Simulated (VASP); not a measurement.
A run of VASP 6.6.1 is set up as follows.

INCAR

```
  PREC = Accurate
  ENCUT = 520
  EDIFF = 1E-6
  ISMEAR = 0
  SIGMA = 0.03
  LREAL = F
  LASPH = T
  NELM = 80
  ALGO = Normal
  ISIF = 2
  LWAVE = F
  LCHARG = F
  METAGGA = R2SCAN
  LMIXTAU = T
  NBANDS = 34
  KPAR = 4
```

The input KPOINTS:

```
regular mesh
0
Gamma
  6 6 5
```

POSCAR

```
SiO2                                    
1.0
    4.9492927062      0.0000000000      0.0000000000
   -2.4746463531      4.2862132143      0.0000000000
   -0.0000000000      0.0000000000      5.4443870496
  Si              O             
     3     6
Direct
     0.5301790380990701    1.0000000000000000    0.3333333332999970
     0.0000000000000000    0.5301790380990701    0.6666666667000030
     0.4698209619009299    0.4698209619009299    0.0000000000000000
     0.1450507519331771    0.4127928090358781    0.8814986889813832
     0.5872071909641220    0.7322579428972990    0.2148320222813802
     0.2677420571027010    0.8549492480668229    0.5481653556813861
     0.4127928090358781    0.1450507519331771    0.1185013110186168
     0.7322579428972990    0.5872071909641220    0.7851679777186198
     0.8549492480668229    0.2677420571027010    0.4518346443186139
```

File KPOINTS_OPT:

```
explicit points
213
Reciprocal
 0.0000000000  0.0000000000  0.0000000000 1
 0.0357142857  0.0000000000  0.0000000000 1
 0.0714285714  0.0000000000  0.0000000000 1
 0.1071428571  0.0000000000  0.0000000000 1
 0.1428571429  0.0000000000  0.0000000000 1
 0.1785714286  0.0000000000  0.0000000000 1
[... 205 lines left out ...]
 0.5000000000  0.0000000000  0.0301309800 1
 0.5000000000  0.0000000000 -0.0301309800 1
```

Potentials or basis: VASP PAW PBE potentials, release 64 (Si, O).

Launch:

```console
$ cat potpaw_PBE.64/Si/POTCAR potpaw_PBE.64/O/POTCAR > POTCAR
$ mpirun -np 4 vasp_std > vasp.out
```

What does it give for the largest force?

0.186 eV/Å.

Estimate the band gap along the path.

6.48 eV, indirect (least direct gap 6.77 eV).

Predict the band gap on the k mesh.

6.48 eV, indirect (least direct gap 6.79 eV).

Predict the pressure.

-2.7 GPa.

Forces on the atoms (eV/Å):
```
Si   0.030  0.000  0.000
Si  -0.015  0.026  0.000
Si  -0.015 -0.026  0.000
O    0.075  0.146 -0.088
O   -0.164 -0.008 -0.088
O    0.089 -0.138 -0.088
O    0.089  0.138  0.088
O    0.075 -0.146  0.088
O   -0.164  0.008  0.088
```

Caveat: the PAW data sets were made with another functional, which shifts forces and pressure a little. r2SCAN opens gaps a little over a GGA but as a rule still falls short of measured ones.

The r2SCAN band structure behind this (9 atoms in its input) took 4.2 min of wall time on 4 MPI ranks of Intel Xeon 6975P-C (Granite Rapids). The host was shared, so the time is rough.
